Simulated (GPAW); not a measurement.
CuAu3:

```
Au Cu
1.0
     3.98000    0.00000    0.00000
     0.00000    3.98000    0.00000
     0.00000    0.00000    3.98000
Au Cu
3 1
Direct
  0.50000 0.50000 0.00000
  0.50000 0.00000 0.50000
  0.00000 0.50000 0.50000
  0.00000 0.00000 0.00000
```

```yaml
Program: GPAW 26.7.0
Task: relaxation of cell and atoms
Functional: PBEsol
Dispersion: D3(BJ)
Potentials_or_basis: PAW data sets generated in the run's folder for this functional
Cutoff: 600 eV
Basis: pw
k_mesh: 7 × 7 × 7
Occupations: fermi-dirac, width 0.05 eV
Spin: no spin polarisation
```

At the start: pressure -4.4 GPa; volume 15.76 Å³/atom.

Task: How do energy, volume and symmetry change on relaxing?

Result: Over 3 steps the energy falls by 5.1 meV/atom and the volume is 15.38 Å³/atom (-2.4 %); space group Pm-3m (No. 221, to 0.05 Å).

The path:
| step | energy change (eV) | largest force (eV/Å) | pressure (GPa) | volume (Å³) |
| --- | --- | --- | --- | --- |
| 1 | 0.0000 | 0.0000 | -4.37 | 63.04 |
| 2 | -0.0071 | 0.0000 | -3.57 | 62.76 |
| 3 | -0.0203 | 0.0000 | 0.18 | 61.50 |

Final structure:
```xyz
4
Lattice="3.9473 0.0000 0.0000 0.0000 3.9473 0.0000 0.0000 0.0000 3.9473" Properties=species:S:1:pos:R:3 pbc="T T T"
Au    1.9736    1.9736    0.0000
Au    1.9736    0.0000    1.9736
Au    0.0000    1.9736    1.9736
Cu    0.0000    0.0000    0.0000
```

Caveat: with these Cu and Au data sets, volumes or pressures lay over 1.5 % or 2 GPa off other programs in two to four cells of ten; the real-space grid changes only in steps as the cell moves; pairwise dispersion overbinds metals, which lowers pressure and volume.

Cost: the PBEsol+D3(BJ) cell relaxation behind this (4 atoms in its input) needed 1.9 min (wall time) on one thread of Arm Neoverse V2. The host was shared, so the time is rough.
